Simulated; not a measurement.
CrIr3:

```
Ir Cr
1.0
     3.81414    0.00000    0.00000
     0.00000    3.81414    0.00000
     0.00000    0.00000    3.81414
Ir Cr
3 1
Cartesian
  1.9071 0.0000 1.9071
  1.9071 1.9071 0.0000
  0.0000 1.9071 1.9071
  0.0000 0.0000 0.0000
```

The cell comes from a database or a generator and needn't be the stable form of this composition.

- Program: an electronic-structure code
- Task: single point
- Functional: PBEsol
- Potentials or basis: all-electron LAPW, scalar-relativistic
- Cutoff: 287 eV (chosen from the basis error)
- Basis error allowed: 0.001 eV/atom
- k mesh: 7 × 7 × 7
- Occupations: fermi-dirac, width 0.05 eV
- Spin: collinear spin, ferromagnetic start
- Starting moments: [0.6, 0.6, 0.6, 3.0] μB

On this cell: pressure -9.5 GPa; largest force zero by symmetry; net moment 1.09 μB per cell; site moments Ir -0.21; Cr +1.70 μB; band gap on the k mesh none (metal or under the smearing width).

The same run follows on a disturbed copy (atoms moved at random, drawn with an rms of 0.05 Å):

```
CELL_PARAMETERS angstrom
3.81414 0.00000 0.00000
0.00000 3.81414 0.00000
0.00000 0.00000 3.81414
ATOMIC_POSITIONS crystal
Ir 0.50083 0.00218 0.48368
Ir 0.50673 0.50941 0.00122
Ir 0.98840 0.50055 0.49988
Cr 0.99692 0.01483 0.00499
```

Question: What does the disturbed cell give?

Answer: The energy (extrapolated to zero smearing) moves by +13.2 meV/atom; pressure -8.7 GPa; largest force 0.818 eV/Å; net moment 1.09 μB per cell; site moments Ir -0.19, -0.20; Cr +1.67 μB; band gap on the k mesh none (metal or under the smearing width).

Forces on the atoms (eV/Å):
```
Ir  -0.270  0.260  0.598
Ir  -0.505 -0.209 -0.407
Ir   0.802  0.153 -0.045
Cr  -0.027 -0.205 -0.146
```

Stress tensor (GPa, compression positive):
```
-8.92  0.00 -0.01
 0.00 -8.72  0.59
-0.01  0.59 -8.50
```

Caveats: the starting moments weren't kept.

Timing: of two timed runs behind this (PBEsol single point; inputs of 4 atoms), the shorter took 15 s of wall time and the longer 3.6 min, on 4 threads of Intel Xeon 6975P-C (Granite Rapids). Launch command: `dft run input.yaml --threads 4 --pin off --max-ram 12288MiB --backend cpu --events-out ev --progress --plain --runs-dir out`. The hosts were shared, so the times are rough. The program was a development build.
